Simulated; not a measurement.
# AgBr: strain and displacement

```yaml
crystal:
  lattice:
    - [0.00000, 2.88605, 2.88605]
    - [2.88605, 0.00000, 2.88605]
    - [2.88605, 2.88605, 0.00000]
  atoms:
    - { symbol: Ag, position: [0.50000, 0.50000, 0.50000] }
    - { symbol: Br, position: [0.00000, 0.00000, 0.00000] }
```

Atoms are numbered in the order listed.

The geometry is COD entry 9011682, unchecked; take it as a test cell.

Method: DFT, LDA, all-electron LAPW, scalar-relativistic.

Settings: a Γ-centred 7×7×7 k mesh, Fermi–Dirac smearing of 0.03 eV, basis error target 0.5 meV/atom, no spin polarisation.

The unchanged cell is at -4.83 GPa.

Semilocal functionals give too small gaps.

x, y and z are the Cartesian axes of the cell as listed; fractional coordinates follow a strain, and an engineering shear is twice the off-diagonal strain component.

(1) One change gave: energy change +1 meV/atom; stress change (xx, yy, zz, yz, xz, xy) -0.01, -0.01, -0.01, 0.28, 0.28, 0.28 GPa, compression positive; gap on the k mesh 0.45 → 0.43 eV. Which change was it?
A. equal xy, yz and zx engineering shear strains of -2 %
B. equal xy, yz and zx engineering shear strains of -3 %
C. equal xy, yz and zx engineering shear strains of +2 %
D. equal xy, yz and zx engineering shear strains of +3 %
E. equal xy, yz and zx engineering shear strains of +1 %
F. equal xy, yz and zx engineering shear strains of -1 %

## Answers

(1) B. For equal xy, yz and zx engineering shear strains of -1 %: energy change under 1 meV/atom; stress change (xx, yy, zz, yz, xz, xy) 0.00, 0.00, 0.00, 0.10, 0.10, 0.10 GPa, compression positive; gap on the k mesh 0.45 → 0.44 eV. For equal xy, yz and zx engineering shear strains of +2 %: energy change under 1 meV/atom; stress change (xx, yy, zz, yz, xz, xy) 0.00, 0.00, 0.00, -0.20, -0.20, -0.20 GPa, compression positive; gap on the k mesh 0.45 → 0.43 eV. For equal xy, yz and zx engineering shear strains of -2 %: energy change under 1 meV/atom; stress change (xx, yy, zz, yz, xz, xy) 0.00, 0.00, 0.00, 0.19, 0.19, 0.19 GPa, compression positive; gap on the k mesh 0.45 → 0.44 eV. For equal xy, yz and zx engineering shear strains of +1 %: energy change under 1 meV/atom; stress change (xx, yy, zz, yz, xz, xy) 0.00, 0.00, 0.00, -0.10, -0.10, -0.10 GPa, compression positive; gap on the k mesh 0.45 → 0.44 eV. For equal xy, yz and zx engineering shear strains of +3 %: energy change +1 meV/atom; stress change (xx, yy, zz, yz, xz, xy) -0.01, -0.01, -0.01, -0.30, -0.30, -0.30 GPa, compression positive; gap on the k mesh 0.45 → 0.43 eV.

Timing: 7 timed runs behind this (inputs of 2 atoms) needed 10 to 20 s of wall time each (median 10 s), on one thread of Arm Neoverse V2 or Intel Xeon Platinum 8488C (Sapphire Rapids). Launch command: `dft run input.yaml --threads 1 --pin off --max-ram 3072MiB --backend cpu --events-out ev --progress --plain --runs-dir out`. The hosts were shared, so the times are rough. The program was a development build.
